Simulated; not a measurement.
Geometry optimisation: input, command and trajectory.

```yaml
crystal:
  lattice:
    - [3.7707217923, 0.0, 0.0]
    - [-1.8853608961, 3.2655408628, 0.0]
    - [0.0, 0.0, 6.0572617187]
  atoms:
    - { symbol: Sc, position: [0.0, 0.0, 0.0022806045] }
    - { symbol: Cu, position: [0.3333333333, 0.6666666667, 0.4012137834] }
    - { symbol: S, position: [0.3333333333, 0.6666666667, 0.7779600482] }
    - { symbol: S, position: [0.6666666667, 0.3333333333, 0.2613455639] }
basis:
  ecutwfc: 500
kpoints:
  mp_grid: { grid: [9, 9, 6] }
hamiltonian:
  xc: r2scan
scf:
  occupations: { method: gaussian, width: 0.02 }
output:
  forces: true
  stress: true
  eigenvalues: true
relax:
  adjacent_minimum: "off"
  f_tol: 0.01
  max_steps: 30
  cell: { stress_tol: 0.1, fix: [volume] }
```

```bash
dft run input.yaml --threads 1 --pin off --max-ram 2560MiB --backend cpu --events-out ev --progress --plain --runs-dir out
```

Theory: DFT r2SCAN, scalar-relativistic, plane waves, PAW.

The volume is held at 1.03 times that of the relaxed cell.

Of 5 frames 4 are shown, positions in Å and forces in eV/Å; the SCF threshold varies from step to step. Steps run on the plane waves of an earlier cell, with a Pulay correction in the pressure. The basis is chosen afresh for the last frame, the zero of the energies, and at times for earlier ones too; energy and pressure step there, also at an unchanged geometry.

```xyz
4
Lattice="3.7707 0.0000 0.0000 -1.8854 3.2655 0.0000 0.0000 0.0000 6.0573" Properties=species:S:1:pos:R:3:forces:R:3 pbc="T T T" step=1 free_energy_over_end_meV_per_atom=0.27 pressure_GPa=-2.68
Sc    0.0000    0.0000    0.0138    0.0000    0.0000   -0.0738
Cu    0.0000    2.1770    2.4303    0.0000    0.0000    0.0107
S     0.0000    2.1770    4.7123    0.0000    0.0000    0.1326
S     1.8854    1.0885    1.5830    0.0000    0.0000   -0.0696
4
Lattice="3.7734 0.0000 0.0000 -1.8867 3.2679 0.0000 0.0000 0.0000 6.0485" Properties=species:S:1:pos:R:3:forces:R:3 pbc="T T T" step=2 free_energy_over_end_meV_per_atom=0.04 pressure_GPa=-2.52
Sc    0.0000    0.0000    0.0076    0.0000    0.0000    0.0243
Cu    0.0000    2.1786    2.4291    0.0000    0.0000    0.0096
S     0.0000    2.1786    4.7153    0.0000    0.0000   -0.0152
S     1.8867    1.0893    1.5749    0.0000    0.0000   -0.0187
4
Lattice="3.7699 0.0000 0.0000 -1.8850 3.2648 0.0000 0.0000 0.0000 6.0599" Properties=species:S:1:pos:R:3:forces:R:3 pbc="T T T" step=3 free_energy_over_end_meV_per_atom=0.00 pressure_GPa=-2.52
Sc    0.0000    0.0000    0.0081    0.0000    0.0000    0.0118
Cu    0.0000    2.1766    2.4363    0.0000    0.0000    0.0083
S     0.0000    2.1766    4.7229    0.0000    0.0000   -0.0070
S     1.8850    1.0883    1.5759    0.0000    0.0000   -0.0132
4
Lattice="3.7699 0.0000 0.0000 -1.8850 3.2649 0.0000 0.0000 0.0000 6.0598" Properties=species:S:1:pos:R:3:forces:R:3 pbc="T T T" step=5 free_energy_over_end_meV_per_atom=0.00 pressure_GPa=-2.52
Sc    0.0000    0.0000    0.0091    0.0000    0.0000   -0.0019
Cu    0.0000    2.1766    2.4364    0.0000    0.0000    0.0087
S     0.0000    2.1766    4.7229    0.0000    0.0000   -0.0044
S     1.8850    1.0883    1.5747    0.0000    0.0000   -0.0025
```

It took 110 s on 1 thread of Arm Neoverse V2 (shared host), peak memory 0.56 GiB.